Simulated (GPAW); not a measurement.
Wanted: an ASE script for a GPAW 26.7.0 run.

```yaml
Task: single point
Functional: PBEsol
Potentials_or_basis: PAW data sets generated in the run's folder for this functional
Cutoff: 600 eV
Basis: pw
k_mesh: 7 × 7 × 2
Occupations: fermi-dirac, width 0.05 eV
Spin: no spin polarisation
Maxiter: 120
Convergence: default
```

The system is Ti2SnC.

```
Sn Ti C
1.0
     3.17017    0.00000    0.00000
    -1.58509    2.74545    0.00000
     0.00000    0.00000   13.69520
Sn Ti C
2 4 2
Direct
  0.66667 0.33333 0.25000
  0.33333 0.66667 0.75000
  0.66667 0.33333 0.91866
  0.66667 0.33333 0.58134
  0.33333 0.66667 0.41866
  0.33333 0.66667 0.08134
  0.00000 0.00000 0.50000
  0.00000 0.00000 0.00000
```

The cell comes from a database or a generator and needn't be the stable form of this composition.

These files were run (other wordings do the same):

run.py

```python
from ase import Atoms
from ase.dft.bandgap import bandgap
from ase.io import write
from ase.units import GPa
from gpaw import GPAW, PW, setup_paths

setup_paths.insert(0, '.')

atoms = Atoms(['Sn', 'Sn', 'Ti', 'Ti', 'Ti', 'Ti', 'C', 'C'],
              cell=[[3.170173017, 0.0, 0.0],
                    [-1.5850865085, 2.7454503671, 0.0],
                    [0.0, 0.0, 13.6952021]],
              scaled_positions=[[0.6666666667, 0.3333333333, 0.25],
                                [0.3333333333, 0.6666666667, 0.75],
                                [0.6666666667, 0.3333333333, 0.91865634],
                                [0.6666666667, 0.3333333333, 0.58134366],
                                [0.3333333333, 0.6666666667, 0.41865634],
                                [0.3333333333, 0.6666666667, 0.08134366],
                                [0.0, 0.0, 0.5],
                                [0.0, 0.0, 0.0]],
              pbc=True)

calc = GPAW(mode=PW(600),
            xc='PBEsol',
            kpts={'size': (7, 7, 2), 'gamma': True},
            occupations={'name': 'fermi-dirac', 'width': 0.05},
            nbands=71,
            maxiter=120,
            txt='gpaw.txt')
atoms.calc = calc
energy = atoms.get_potential_energy()
forces = atoms.get_forces()
stress = atoms.get_stress()
calc.write('gs.gpw')
write('result.traj', atoms)
print(f'Energy: {energy:.6f} eV')
print('Forces (eV/A):')
print(forces.round(4))
print('Stress (GPa):', (stress / GPa).round(3))
print('Fermi level:', round(calc.get_fermi_level(), 4), 'eV')
print(f'Gap: {bandgap(calc)[0]:.4f} eV, direct: {bandgap(calc, direct=True)[0]:.4f} eV')
```

Potentials or basis: PAW data sets generated in the run's folder for this functional, pw.

Launch:

```sh
$ gpaw-setup -f PBEsol C Sn Ti
$ OMP_NUM_THREADS=1 python run.py
```

It gave:

```
Pressure               : -4.0 GPa
Largest force          : 0.245 eV/Å
Band gap on the k mesh : none (metal or under the smearing width)
```

Caveat: the cutoff is short for stress and forces, so pressures can be off by a GPa or more.

It took 91 s on 1 thread of Intel(R) Xeon(R) Platinum 8488C (Sapphire Rapids) (shared host), peak memory 0.3 GiB.
